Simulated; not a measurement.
**CaPb₃ (Pm-3m)**

Level of theory: DFT PBEsol, scalar-relativistic, plane waves, PAW.

Plane waves to 420 eV, a k mesh through Γ of 10×10×10 on the computed 4-atom cell and Gaussian smearing (0.10 eV); no spin polarisation.

The structure is relaxed at this level of theory with its symmetry kept. Whether it is the stable form of this composition wasn't checked.

```cif
data_structure
_symmetry_space_group_name_H-M 'P 1'
_symmetry_Int_Tables_number 1
_cell_length_a 4.8615
_cell_length_b 4.8615
_cell_length_c 4.8615
_cell_angle_alpha 90.000
_cell_angle_beta 90.000
_cell_angle_gamma 90.000
_cell_volume 114.90
loop_
_atom_site_label
_atom_site_type_symbol
_atom_site_fract_x
_atom_site_fract_y
_atom_site_fract_z
_atom_site_occupancy
Ca1 Ca 0.00000 0.00000 0.00000 1
Pb1 Pb 0.00000 0.50000 0.50000 1
Pb2 Pb 0.50000 0.00000 0.50000 1
Pb3 Pb 0.50000 0.50000 0.00000 1
```

```
Space group                                                       : Pm-3m (No. 221)
Volume per atom                                                   : 28.72 Å³
Formation energy from the elements' standard states (uncorrected) : -0.363 eV/atom
Kohn–Sham band gap                                                : none (metal)
Density of states at the Fermi level                              : 0.55 states/eV per cell
Löwdin character within 0.5 eV of the Fermi level                 : Pb 6p 77 %, Pb 6s 9 %, unprojected 13 %
Bulk modulus                                                      : 44 GPa
Its pressure derivative                                           : 4.9
Bader charges (e)                                                 : Ca (1 in the cell) 1.25, Pb (3 in the cell) -0.42
```

Spin-orbit coupling is left out, which matters for the bands of heavy elements.

Cost: 8 of the runs behind this needed 0.71 to 56 s of wall time each (median 12 s), on 1 to 4 threads of Arm Neoverse V1 or Arm Neoverse V2 (where recorded). Of these: PBEsol single point (5 runs), 10 to 56 s each on one thread; PBEsol cell relaxation, 42 s on one thread. Launch command of the longest: `dft run input.yaml --threads 1 --pin off --max-ram 2560MiB --backend cpu --events-out ev --progress --plain --runs-dir out`. Each time covers all that its run computed. Some hosts were shared with other jobs. The program was a development build.
